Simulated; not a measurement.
The system is Pb.

```
Pb
1.0
    -1.97966    1.97966    1.97966
     1.97966   -1.97966    1.97966
     1.97966    1.97966   -1.97966
Pb
1
Direct
  0.00000 0.00000 0.00000
```

This isn't the form of Pb at room conditions, which is fcc.

| Quantity | Value |
| --- | --- |
| Program | unnamed code |
| Task | relaxation of cell and atoms |
| Functional | BLYP |
| Potentials or basis | built-in PAW |
| Cutoff | 420 eV (not typed: the program's choice for these potentials) |
| k mesh | 9 × 9 × 9 |
| Occupations | fermi-dirac, width 0.01 eV |
| Spin | spin-orbit coupling, no magnetisation |

At the start: volume 31.03 Å³/atom.

Problem. How do energy, volume and symmetry change on relaxing?

Solution. It ends after 5 steps and the volume is 36.18 Å³/atom (+16.6 %); space group Im-3m (No. 229, to 0.05 Å).

The path:
```tsv
step	energy change (eV)	largest force (eV/Å)	volume (Å³)
1	0.0000	0.0000	31.03
2	-0.0799	0.0000	35.34
3	-0.0813	0.0000	35.93
4	-0.0814	0.0000	36.18
5	-0.0820	0.0000	36.18
```

Final structure:
```xyz
1
Lattice="-2.0835 2.0835 2.0835 2.0835 -2.0835 2.0835 2.0835 2.0835 -2.0835" Properties=species:S:1:pos:R:3 pbc="T T T"
Pb    0.0000    0.0000    0.0000
```

Caveat: the volume moved by over 15 %; the plane-wave basis is chosen anew once the cell has moved, so the energies of steps on either side of that aren't comparable; the PAW data sets come from PBE, with cores solved anew for the run's functional, which leaves a small shift of forces and pressure.

Timing: the BLYP cell relaxation with spin-orbit coupling behind this needed 7.5 s (wall time) on one thread of Intel Xeon Platinum 8581C (Emerald Rapids), with a peak memory of 0.45 GiB. Launch command: `dft run input.yaml --threads 1 --pin off --max-ram 2560MiB --backend cpu --events-out ev --progress --plain --runs-dir out`. The host was shared with other jobs. The program was a development build.
